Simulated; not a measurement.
**SiO2: computed properties**

The calculation used DFT LDA, scalar-relativistic, plane waves, PAW.

Plane waves to 420 eV, a k mesh through Γ of 6×6×6 on the computed 18-atom cell and Gaussian smearing (0.02 eV); no spin polarisation.

The structure is relaxed at this level of theory with its symmetry kept. This form isn't the usual stable structure of the compound.

```yaml
crystal:
  lattice:
    - [6.23503, 3.59980, 2.36766]
    - [-6.23503, 3.59980, 2.36766]
    - [0.00000, -7.19960, 2.36766]
  atoms:
    - { symbol: Si, position: [0.21543, 0.73156, 0.94583] }
    - { symbol: Si, position: [0.73156, 0.94583, 0.21543] }
    - { symbol: Si, position: [0.78457, 0.26844, 0.05417] }
    - { symbol: Si, position: [0.26844, 0.05417, 0.78457] }
    - { symbol: Si, position: [0.94583, 0.21543, 0.73156] }
    - { symbol: Si, position: [0.05417, 0.78457, 0.26844] }
    - { symbol: O, position: [0.53517, 0.21801, 0.96643] }
    - { symbol: O, position: [0.83635, 0.15840, 0.19635] }
    - { symbol: O, position: [0.03357, 0.46483, 0.78199] }
    - { symbol: O, position: [0.46483, 0.78199, 0.03357] }
    - { symbol: O, position: [0.80365, 0.16365, 0.84160] }
    - { symbol: O, position: [0.84160, 0.80365, 0.16365] }
    - { symbol: O, position: [0.15840, 0.19635, 0.83635] }
    - { symbol: O, position: [0.16365, 0.84160, 0.80365] }
    - { symbol: O, position: [0.19635, 0.83635, 0.15840] }
    - { symbol: O, position: [0.78199, 0.03357, 0.46483] }
    - { symbol: O, position: [0.21801, 0.96643, 0.53517] }
    - { symbol: O, position: [0.96643, 0.53517, 0.21801] }
```

| Quantity | Value |
| --- | --- |
| Space group | R-3 (No. 148) |
| Volume per atom | 17.71 Å³ |
| Formation energy from the elements' standard states (uncorrected) | -3.102 eV/atom |
| Kohn–Sham band gap | 5.67 eV, indirect from T to Γ |
| Löwdin character of the top 1 eV of the valence band | O 2p 97 % |
| Electron masses at the edge by Cartesian direction of the standard setting (m_e; degenerate bands sorted by energy; no spin-orbit coupling) | x: 0.61; y: 0.61; z: 0.62 |
| Hole masses at the edge by Cartesian direction of the standard setting (m_e; degenerate bands sorted by energy; no spin-orbit coupling) | x: 2.9; y: 2.9; z: 6.2 |
| Bulk modulus | 5.0 GPa |
| Its pressure derivative | 2.7 |
| Electronic dielectric constant xx, yy, zz of the standard setting (independent particles) | 2.1, 2.1, 2.1 |

Cost: 12 runs of about 47 core-minutes in all, on Intel Xeon 6975P-C (Granite Rapids) (shared hosts).